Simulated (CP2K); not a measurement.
Runs of CP2K 2026.2 on Ge. The structure is cubic, space group Fd-3m (No. 227). The conventional cell has a = 5.658 Å, b = 5.658 Å, c = 5.658 Å, α = 90.00°, β = 90.00°, γ = 90.00°. Around Ge (site symmetry -43m) lie 4 Ge at 2.45 Å. 

```tsv
task	level	potentials or basis	cell	smearing	EPS_DEFAULT	k points reduced by the point group	NGRIDS	basis sets	potentials	gap on the mesh (eV)	pressure (GPa)	V0 of scaled cells (Å³/atom)	relaxed volume (Å³/atom)	B0 (GPa)
equation of state	r2SCAN	POTENTIAL_UZH Ge GTH-SCAN-q4; TZVP-MOLOPT-SCAN-GTH basis	as given	fermi-dirac 0.05 eV	1.0E-10	yes	4	Ge TZVP-MOLOPT-SCAN-GTH-q4	Ge GTH-SCAN-q4 of POTENTIAL_UZH	-	-	21.69	-	78
relaxation of cell and atoms	RPBE+D3(BJ)	POTENTIAL_UZH Ge GTH-PBE-q4; TZVP-MOLOPT-PBE-GTH basis	relaxed	fermi-dirac 0.05 eV	1.0E-10	-	5	Ge TZVP-MOLOPT-PBE-GTH-q4	Ge GTH-PBE-q4 of POTENTIAL_UZH	0.39	0.0	-	(a)	-
equation of state	LDA	GTH_POTENTIALS Ge GTH-PADE-q4; TZVP-MOLOPT-PBE-GTH basis	as given	fermi-dirac 0.01 eV	1.0E-9	yes	4	Ge TZVP-MOLOPT-PBE-GTH-q4	Ge GTH-PADE-q4 of GTH_POTENTIALS	-	-	21.72	-	74
relaxation of cell and atoms	RPBE+D4	POTENTIAL_UZH Ge GTH-PBE-q4; TZVP-MOLOPT-PBE-GTH basis	relaxed	fermi-dirac 0.05 eV	1.0E-10	-	5	Ge TZVP-MOLOPT-PBE-GTH-q4	Ge GTH-PBE-q4 of POTENTIAL_UZH	(b)	0.0	-	22.45	-
```

Alike in all rows: no spin polarisation; k mesh 8 × 8 × 8.

Problem. Fill in the values left out.

Solution. (a) 20.88; (b) 0.11.

Caveats: the basis of atomic orbitals isn't converged, which shifts pressures, moduli and gaps; the potentials were made for another functional, which shifts forces and pressure (some runs); the run breaks the cell's symmetry a little (some runs).

A k mesh can miss the band edges, and the runs leave out spin-orbit coupling on Ge.

Wall time of the runs with 2 atoms in the input: RPBE+D4 cell relaxation, 50 s; LDA equation of state, 54 s; RPBE+D3(BJ) cell relaxation, 85 s; r2SCAN equation of state, 2.5 min. They ran on one thread of AMD EPYC 9R45 (Zen 5) or Arm Neoverse V1. The times give a sense of scale, and aren't a controlled comparison. The hosts were shared with other jobs, which can slow a run.
